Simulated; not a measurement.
## Co₃W under uniaxial strain: field gradients at the nuclei

Cell: a COD entry, ions relaxed with PBE at fixed cell.

```
CELL_PARAMETERS angstrom
5.12000 0.00000 0.00000
-2.56000 4.43405 0.00000
0.00000 0.00000 4.12000
ATOMIC_POSITIONS crystal
Co 0.83773 0.67546 0.25000
Co 0.16227 0.83773 0.75000
Co 0.32454 0.16227 0.25000
Co 0.16227 0.32454 0.75000
Co 0.83773 0.16227 0.25000
Co 0.67546 0.83773 0.75000
W 0.33333 0.66667 0.25000
W 0.66667 0.33333 0.75000
```

Sites (sets of like atoms) are named by element and the number of their first atom in this list.

All values are calculated (DFT, PBE, plane waves and PAW, scalar-relativistic, collinear spin, 420 eV cutoff, Γ-centred 11×11×11 k-points, Fermi–Dirac smearing 0.05 eV), not measured. Start moments as typed (μB): 2 on each Co, none on the rest.

The cell is stretched along z (the third Cartesian axis of the run's cell), x and y held, and the ions relax again each time.

| strain along z (%) | Co: V along z (10²¹ V/m²) | W: V along z (10²¹ V/m²) |
| --- | --- | --- |
| -3 | -1.80 | -5.19 |
| -2 | -1.69 | -4.83 |
| -1 | -1.54 | -4.41 |
| 0 | -1.36 | -3.82 |
| +1 | -1.19 | -3.13 |
| +2 | -1.02 | -2.48 |
| +3 | ? | ? |

Problem. Estimate the row at +3 % from the others.

Solution. Co: -0.87; W: -1.82. Worked for Co: a straight line through the other 6 rows has a slope of 0.160 × 10²¹ V/m² per per cent of strain and gives -0.88 at +3 %, against -0.87 from the run, so the response is nearly linear here. Worked for W: a straight line through the other 6 rows has a slope of 0.550 × 10²¹ V/m² per per cent of strain and gives -2.05 at +3 %, against -1.82 from the run; over all rows the step per per cent runs from 0.36 at the compressed end to 0.66 at the stretched end, so the response isn't a straight line.

The run finds no gap above 0.1 eV (a metal, or nearly one), so the gradients can move by 10 % or more with the k-mesh. Without spin–orbit coupling the gradients at and beside W can be off by some per cent, at some sites by more. With these PAW files V_zz is typically within 2 to 3 % of all-electron values, but misses above 10 % occur on Co. The run lost most of its start moments on Co; a state with other moments may lie lower. The magnetic order is the one that the run reached from its start moments, not necessarily the measured one (the real compound may not order at all).

Cost: 7 timed runs behind this (inputs of 8 atoms) took 2.4 to 4 min of wall time each (median 2.9 min), on one thread of Intel Xeon 6975P-C (Granite Rapids). Launch command: `dft run input.yaml --threads 1 --pin off --max-ram 3072MiB --backend cpu --events-out ev --progress --plain --runs-dir out`. The hosts were shared with other jobs. The program was a development build.
